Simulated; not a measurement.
Several faces are cut from this relaxed crystal of SnAu:

```
Sn Au
1.0
     4.41421    0.00000    0.00000
    -2.20710    3.82282    0.00000
     0.00000    0.00000    5.66981
Sn Au
2 2
Direct
  0.33333 0.66667 0.25000
  0.66667 0.33333 0.75000
  0.00000 0.00000 0.00000
  0.00000 0.00000 0.50000
```

Miller indices refer to the conventional cell, a = 4.414 Å, b = 4.414 Å, c = 5.670 Å, α = 90.00°, β = 90.00°, γ = 120.00°.

The calculation used DFT PBE, scalar-relativistic, plane waves, PAW. Cutoff 420 eV, Γ-centred meshes, Gaussian smearing of 0.10 eV, no spin polarisation.

All atoms of each slab relax at the bulk's in-plane cell, with a dipole correction; γ is the mean of a slab's two faces. Bonds are neighbours within 10 % of the shortest distances in the bulk.

(1) How do these faces compare: (100), ending in Sn; (110), ending in SnAu?

Faces whose slabs rebuild by over 0.8 Å, distort in their middle or lose their symmetry through the k mesh, and polar cuts of insulators, are left out. Of the terminations computed for a plane the cheapest is shown.

The slabs are thin, so differences under about 0.05 J/m² or 0.1 eV aren't settled, and faces are 1×1 cells, without the reconstructions that some real ones have. Spin-orbit coupling is left out, which matters for the bands of heavy elements.

## Answers

(1) 
```csv
face,planes,thickness (Å),area (Å²),cut bonds per Å²,γ as cut (J/m²),γ relaxed (J/m²),"work function, top (eV)"
"(100), ending in Sn",9,10.2,25.03,0.160,0.60,0.55,4.28
"(110), ending in SnAu",5,8.8,43.35,0.185,0.61,0.58,4.23
```

Wall times, where recorded: PBE cell relaxation (2 runs, 4 atoms), 13 to 24 s each; PBE single point (4 runs, 4 to 20 atoms), 1.5 to 67 s each; PBE relaxation (2 runs, 12 to 20 atoms), 3.7 to 4 min each. They ran on 4 to 8 threads of Arm Neoverse V1 or Arm Neoverse V2. The times give a sense of scale, and aren't a controlled comparison. The hosts were shared, and the program was a development build.
